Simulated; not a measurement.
# HfTe2 (P-3m1): notebook

Runs on HfTe2. Level: PBEsol. Tasks: band structure.

Everything below comes from runs of the program. Logs are shortened: lines on timing, memory, paths and dates and some standing lists are left out, and cuts for length are marked.

### 1 Starting point

Symmetry: P-3m1, No. 164, trigonal system. Conventional cell: a = 3.992 Å, b = 3.992 Å, c = 7.032 Å, α = 90.00°, β = 90.00°, γ = 120.00°. Around Hf (site symmetry -3m) lie 6 Te at 2.89 Å. Te (site symmetry 3m) has 3 Hf at 2.89 Å as nearest neighbours.

The cell is a database's computed one.

### 2 Band structure, PBEsol

Contents of input.yaml:

```yaml
crystal:
  lattice:
    - [3.9924001523, 0.0, 0.0]
    - [-1.9962000762, 3.457519954, 0.0]
    - [0.0, 0.0, 7.03236271]
  atoms:
    - { symbol: Hf, position: [0.0, 0.0, 0.0] }
    - { symbol: Te, position: [0.6666666667, 0.3333333333, 0.75269935] }
    - { symbol: Te, position: [0.3333333333, 0.6666666667, 0.24730065] }
kpoints:
  mp_grid: { grid: [6, 6, 3] }
  band_path:
    path:
      - [0.0, 0.0, 0.0]
      - [0.5, 0.0, 0.0]
      - [0.3333333333, 0.3333333333, 0.0]
      - [0.0, 0.0, 0.0]
      - [0.0, 0.0, 0.5]
      - [0.5, 0.0, 0.5]
      - [0.3333333333, 0.3333333333, 0.5]
      - [0.0, 0.0, 0.5]
    npoints: 8
scf:
  occupations: { method: fermi_dirac, width: 0.05 }
hamiltonian:
  xc: pbesol
  pseudopotentials: { kind: all_electron, lapw: { basis_error: 0.002 } }
output:
  forces: true
  stress: true
  eigenvalues: true
```

Potentials or basis: all-electron LAPW, scalar-relativistic.

Command:

```console
> dft run input.yaml --threads 2 --pin off --max-ram 8192MiB --backend cpu --events-out ev --progress --plain --runs-dir out
```

The program printed:

```text
Warning: RAYON_NUM_THREADS=2 ignored (pool sized by the plan → 2); use --threads N
LAPW: plane waves up to 7.706 Å⁻¹, error target 2.0e-3 eV per atom; small_component_spin mean_spin; Te in spheres of 1.407 Å, 24 of its electrons in bands, Dirac shells []; Hf in spheres of 1.480 Å, 36 of its electrons in bands, Dirac shells [] (how accurate: hamiltonian.pseudopotentials.lapw.basis_error, Limitations)
Engine: dft, aarch64-unknown-linux-gnu
Pseudopotentials: kind: all_electron
Pseudopotential: Hf, LAPW, valence charge 36, lapw/all_electron/scalar/gaussian/Hf, Koelling and Harmon's equation, gaussian nucleus
Pseudopotential: Te, LAPW, valence charge 24, lapw/all_electron/scalar/gaussian/Te, Koelling and Harmon's equation, gaussian nucleus
Functional definition: PBEsol
  exchange = pbesol_x
  correlation = pbesol_c
Crystal: 3 atoms, lattice volume = 97.073 Å³
Basis set: ecut = 226.24210865278897 eV, 725 PW (Γ), exchange–correlation at level 2
Bands: 51, of which v1, the nominal top of the filled ones, is band 42 counted from 1 (41 counted from 0)
Symmetry: 12 space group operations
Space group: P-3m1 (ITA 164), of the structure as read, at distance tolerance 4.6e-5 Å
k-points: 17 of 108
Non-local potential: Hf, projectors of the file, none
Non-local potential: Te, projectors of the file, none
Initial density: superposition of atomic densities (chi_scale 0.1, normalization cell, long waves kept (reshape's long-wave potential 0.21 eV rms))
Initial wavefunctions: plane waves of lowest kinetic energy (no species holds an atomic orbital)
Functional: x = pbesol(κ = 0.804, μ = 0.12345679012345678), c = pbesol(β = 0.046)
iter 1 solved again at ethr=9.36e-4 eV; its pass at ethr=1.00e-1 eV (dr2=7.86e-1 eV) is discarded
SCF iter   1: F=—  HF=-779741.459432 eV  |F-HF|=—  |Δ(HF+E_count)|=         —  Δρ=2.34e-2  dr2=7.87e-1  ethr=9.36e-4  ⟨swp⟩=2.2  Hψ=5446  notcnv=0
preconditioner: auto → LDOS  [metal: Δε(μ)=0.090 eV  Ē_g=12.341 eV  σ=0.050 eV  W_gap=0.40  n_scr=34 (ndim 8)  ℏωp=20.6 eV  f_vac=0.162  D(μ)=0.98/eV (n_scr^D=2)  β→1.0]
SCF iter   2: F=—  HF=-779741.363526 eV  |F-HF|=—  |Δ(HF+E_count)|=   9.59e-2  Δρ=9.72e-3  dr2=1.71e-1  ethr=9.36e-4  ⟨swp⟩=3.0  Hψ=2792  notcnv=0
iter 3 solved again at ethr=2.02e-5 eV; its pass at ethr=2.03e-4 eV (dr2=1.70e-2 eV) is discarded
SCF iter   3: F=—  HF=-779741.242567 eV  |F-HF|=—  |Δ(HF+E_count)|=   1.21e-1  Δρ=3.19e-3  dr2=1.68e-2  ethr=2.02e-5  ⟨swp⟩=2.0  Hψ=4573  notcnv=0
SCF iter   4: F=—  HF=-779741.175973 eV  |F-HF|=—  |Δ(HF+E_count)|=   6.66e-2  Δρ=1.74e-3  dr2=5.62e-3  ethr=2.00e-5  ⟨swp⟩=2.0  Hψ=2572  notcnv=0
SCF iter   5: F=—  HF=-779741.172828 eV  |F-HF|=—  |Δ(HF+E_count)|=         —  Δρ=4.84e-4  dr2=3.59e-4  ethr=6.69e-6  ⟨swp⟩=2.0  Hψ=2572  notcnv=0
the basis was enlarged: its passes take 99.5 KiB over the memory plan, 2 of 2 planned eigensolver slots
SCF iter   6: F=—  HF=-779741.172778 eV  |F-HF|=—  |Δ(HF+E_count)|=   5.05e-5  Δρ=1.16e-4  dr2=1.06e-5  ethr=4.27e-7  ⟨swp⟩=2.0  Hψ=2572  notcnv=0
SCF iter   7: F=—  HF=-779741.172783 eV  |F-HF|=—  |Δ(HF+E_count)|=   5.17e-6  Δρ=2.73e-5  dr2=6.04e-7  ethr=1.26e-8  ⟨swp⟩=2.4  Hψ=2579  notcnv=0
SCF iter   8: F=-779741.172783 eV  HF=-779741.172783 eV  |F-HF|=2.15e-8  |Δ(HF+E_count)|=   3.22e-7  Δρ=5.25e-6  dr2=3.66e-8  ethr=7.19e-10  ⟨swp⟩=2.6  Hψ=2602  notcnv=0
SCF 1 converged in 8 iterations: F = -779741.172783 eV  dr2 = 3.66e-8
NSCF: frozen V_eff on 57 k-points
SCF converged after 8 iterations
Free energy (F): -779741.172783 eV
Harris-Foulkes:  -779741.172783 eV  (|F-HF|=2.15e-8)
Internal energy: -779741.163450 eV  (E = F + TS)
E sigma→0 (E₀):  -779741.168117 eV
Entropy (-TS):   -0.009333 eV (-3.111 meV/atom)
Fermi energy:    11.528142 eV
--- Per-component energies (eV) ---
  E_band       = -4291.724454
  E_kinetic    = 846614.395503
  E_xc         = -17713.895907
  E_electrostatic = -1608641.663046  (all electrons and nuclei)
  E_smearing   = -0.009333  (= −TS)
  E_closure    = 0.000000  (closes the sum)
  E_atoms      = -779723.903876  (free atoms, spherical and without spin; not in F)
  Σ components = -779741.172783   (vs F -779741.172783, Δ=0.00e0)
  Basis errors (estimates in eV, not in F): energy 8.4e-4 per atom: plane waves 7.5e-4 (4.3e-4 summed), levels above the bands 3.1e-65, relativity 3.2e-8, radial functions 9.4e-5, core shells 9.4e-7; eigenvalues (radial functions only) 1.9e-6; not estimated: angular momenta, meshes, grids; target (lapw.basis_error) 2.0e-3; muffin-tin radii Te 1.407 Å, Hf 1.480 Å
--- Forces (eV/Å), atoms counted from 1 ---
  atom   1  Hf     0.00000000     0.00000000     0.00000000
  atom   2  Te     0.00000000     0.00000000    -0.00723625
  atom   3  Te     0.00000000    -0.00000000     0.00723625
  max |Σ_I F_I| component: 5.78e-19 eV/Å
--- Stress (GPa, compression-positive) ---
       -2.588737      -0.000000       0.000000
       -0.000000      -2.588737       0.000000
        0.000000       0.000000      -0.889809
  P = ⅓ Tr σ = -2.0224 GPa (-20.224 kbar)
--- Band table (eV; the first three rows and the last of 17) ---
  k-point 0: bands = ["-190.6821", "-190.6821", "-190.6760", "-190.6515", "-190.6515", "-147.2334", "-147.2334", "-97.3448", "-97.3448", "-97.3448", "-97.3448", "-97.3252", "-97.3252", "-51.3755", "-24.8076", "-24.8076", "-24.8041", "-24.8041", "-24.7856", "-24.7856", "-24.7846", "-24.7846", "-24.7749", "-24.7739", "-19.9887", "-19.9761", "-19.9761", "-1.3838", "-1.3655", "-1.3606", "-1.3505", "-1.3505", "-1.3449", "-1.3449", "-0.5718", "0.7240", "6.5590", "9.3314", "9.3314", "11.3071", "11.8328", "11.8328", "12.3518", "12.3864", "12.3864", "15.5132", "15.5132", "15.5315", "15.8365", "18.7893", "18.7893"]
  k-point 1: bands = ["-190.6821", "-190.6821", "-190.6760", "-190.6515", "-190.6515", "-147.2334", "-147.2334", "-97.3448", "-97.3448", "-97.3448", "-97.3448", "-97.3252", "-97.3252", "-51.3755", "-24.8079", "-24.8079", "-24.8039", "-24.8039", "-24.7855", "-24.7855", "-24.7847", "-24.7847", "-24.7747", "-24.7742", "-19.9888", "-19.9761", "-19.9761", "-1.3841", "-1.3661", "-1.3606", "-1.3505", "-1.3505", "-1.3449", "-1.3449", "-0.4422", "0.5003", "7.2207", "9.3572", "9.3572", "9.8172", "11.7338", "11.7338", "12.3761", "12.3761", "12.7732", "15.7508", "15.7508", "15.9816", "16.8935", "18.7986", "18.7986"]
  k-point 2: bands = ["-190.6821", "-190.6821", "-190.6760", "-190.6515", "-190.6515", "-147.2334", "-147.2334", "-97.3448", "-97.3448", "-97.3448", "-97.3448", "-97.3252", "-97.3252", "-51.3752", "-24.8068", "-24.8067", "-24.8050", "-24.8032", "-24.7863", "-24.7860", "-24.7845", "-24.7841", "-24.7743", "-24.7733", "-19.9935", "-19.9835", "-19.9797", "-1.3812", "-1.3628", "-1.3618", "-1.3521", "-1.3503", "-1.3495", "-1.3442", "-0.2944", "0.7865", "6.9059", "8.7477", "9.4093", "9.8487", "10.9513", "11.2124", "12.1368", "13.0604", "13.1943", "15.0075", "15.4474", "16.8972", "17.0993", "18.4865", "19.3266"]
  k-point 16: bands = ["-190.6821", "-190.6821", "-190.6760", "-190.6515", "-190.6515", "-147.2334", "-147.2334", "-97.3448", "-97.3448", "-97.3448", "-97.3448", "-97.3252", "-97.3252", "-51.3740", "-24.8069", "-24.8033", "-24.8033", "-24.8018", "-24.7864", "-24.7864", "-24.7854", "-24.7847", "-24.7717", "-24.7717", "-20.0228", "-20.0228", "-19.9657", "-1.3746", "-1.3706", "-1.3525", "-1.3525", "-1.3514", "-1.3514", "-1.3449", "1.0158", "1.0158", "7.2897", "7.7614", "7.7614", "8.9008", "9.4324", "9.4324", "12.9545", "13.4330", "13.4330", "15.5299", "15.5299", "16.4846", "17.9696", "17.9696", "18.6410"]
```

Run time: 17 s. Hardware: 2 threads of Arm Neoverse V2, shared host; peak memory 0.36 GiB.

Results:

```yaml
Free_energy: -779741.1728 eV
Pressure: -2.0 GPa
Largest_force: 0.007 eV/Å
Band_gap_along_the_path: none (metal or under the smearing width)
```

Forces on the atoms (eV/Å):
```
Hf   0.000  0.000  0.000
Te   0.000  0.000 -0.007
Te   0.000  0.000  0.007
```

Stress tensor (GPa, compression positive):
```
-2.59  0.00  0.00
 0.00 -2.59  0.00
 0.00  0.00 -0.89
```

Levels at the corners of the path, in eV from the Fermi level:
| point | band 39 | band 40 | band 41 | band 42 | band 43 | band 44 | band 45 | band 46 |
| --- | --- | --- | --- | --- | --- | --- | --- | --- |
| Γ | -2.20 | -0.22 | 0.30 | 0.30 | 0.82 | 0.86 | 0.86 | 3.99 |
| M | -2.62 | -2.34 | -2.21 | -1.28 | 0.09 | 2.31 | 2.31 | 3.36 |
| K | -3.63 | -2.36 | -2.36 | -2.30 | 1.35 | 2.29 | 2.29 | 3.47 |
| Γ | -2.20 | -0.22 | 0.30 | 0.30 | 0.82 | 0.86 | 0.86 | 3.99 |
| A | -2.16 | -2.16 | 0.17 | 0.17 | 0.84 | 0.84 | 1.29 | 4.31 |
| L | -2.58 | -2.34 | -1.34 | -1.05 | -0.11 | 2.31 | 2.32 | 3.70 |
| H | -3.81 | -2.74 | -2.01 | -2.01 | 1.45 | 1.80 | 1.80 | 4.20 |
| A | -2.16 | -2.16 | 0.17 | 0.17 | 0.84 | 0.84 | 1.29 | 4.31 |

Caveat: the k mesh is thin for a metal, which can move the energy by tens of meV per atom; spin-orbit coupling is left out, which moves the levels of the heavy elements; this functional lacks dispersion, which binds the layers, so the pressure and a relaxed spacing across them are unreliable.

### 3 Band structure, PBEsol, spin-orbit coupling, no magnetisation

Edit input.yaml of step 2 so:

```diff
@@ -27,2 +27,5 @@
   pseudopotentials: { kind: all_electron, lapw: { basis_error: 0.002 } }
+magnetization:
+  noncollinear: true
+  spin_orbit: true
 output:
```

Potentials or basis: all-electron LAPW, relativistic spinors.

Command:

```console
> dft run input.yaml --threads 2 --pin off --max-ram 8192MiB --backend cpu --events-out ev --progress --plain --runs-dir out
```

Run time: 2.5 min. Hardware: 2 threads of Arm Neoverse V2, shared host; peak memory 0.77 GiB.

The run converged. Its results:

| Item | Value |
| --- | --- |
| Free energy | -780398.5724 eV |
| Pressure | -2.0 GPa |
| Largest force | 0.015 eV/Å |
| Band gap along the path | none (metal or under the smearing width) |

Forces on the atoms (eV/Å):
```
Hf   0.000  0.000  0.000
Te   0.000  0.000  0.015
Te   0.000  0.000 -0.015
```

Stress tensor (GPa, compression positive):
```
-2.35  0.00  0.00
 0.00 -2.35  0.00
 0.00  0.00 -1.17
```

Levels at the corners of the path, in eV from the Fermi level:
```csv
point,band 80,band 81,band 82,band 83,band 84,band 85,band 86,band 87,band 88,band 89
Γ,-0.69,0.37,0.37,0.69,0.69,0.69,0.69,0.89,0.89,1.04
M,-2.42,-2.17,-2.17,-1.21,-1.21,0.11,0.11,2.19,2.19,2.45
K,-2.45,-2.31,-2.31,-2.23,-2.23,1.35,1.35,2.16,2.16,2.45
Γ,-0.69,0.37,0.37,0.69,0.69,0.69,0.69,0.89,0.89,1.04
A,-2.04,-0.13,-0.13,0.55,0.55,0.81,0.81,0.87,0.87,1.38
L,-2.27,-1.59,-1.59,-0.82,-0.82,-0.09,-0.09,2.21,2.21,2.45
H,-2.75,-2.02,-2.02,-1.96,-1.96,1.44,1.44,1.70,1.70,1.96
A,-2.04,-0.13,-0.13,0.55,0.55,0.81,0.81,0.87,0.87,1.38
```

Caveat: the k mesh is thin for a metal, which can move the energy by tens of meV per atom; this functional lacks dispersion, which binds the layers, so the pressure and a relaxed spacing across them are unreliable.
